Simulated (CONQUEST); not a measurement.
## NbRh under changes of volume

One of the cells (15.383 Å³/atom); the others are scaled copies at fixed shape and fractional positions:

```
Rh Nb
1.0
     2.84200    0.00000    0.00000
     0.00000    2.84200    0.00000
     0.00000    0.00000    3.80900
Rh Nb
1 1
Direct
  0.50000 0.50000 0.50000
  0.00000 0.00000 0.00000
```

```yaml
Program: CONQUEST 1.3
Functional: PBE
Potentials_or_basis: PseudoDojo NC PBE, DZP, grid of 32 × 32 × 36 points
k_mesh: 8 × 8 × 6
Occupations: fermi-dirac, width 0.05 eV
Spin: no spin polarisation
```

```csv
volume (Å³/atom),energy over the lowest point (meV/atom),pressure (GPa)
14.460,124.05,27.9
14.767,?,?
15.075,41.27,15.3
15.383,17.87,9.8
15.690,4.25,4.5
15.998,0.00,0.5
16.306,2.53,-3.4
```

Question: What does the run at 14.767 Å³/atom give?

Answer: Energy over the lowest point 77.09 meV/atom; pressure 21.6 GPa.

Worked out: A Birch-Murnaghan fit of order 3 (a polynomial in V^(-2/3)) to the other rows has its minimum at 16.03 Å³/atom with B0 = V·E''(V) = 201 GPa and B' = 6.4 at fixed shape and positions, which overstates the stiffness. It gives 76.12 meV/atom at 14.767 Å³/atom, against the run's 77.09, and -dE/dV = 21.4 GPa, against 21.6.

Energies are extrapolated to zero smearing.

Caveats: the basis of atomic orbitals isn't converged, which shifts pressures, moduli and gaps.

Cost: 7 timed runs behind this (PBE equation of state) needed 96 s to 1.8 min of wall time each (median 1.7 min), on one thread of AMD EPYC 9R45 (Zen 5). Launch command: `Conquest`. The hosts were shared with other jobs.
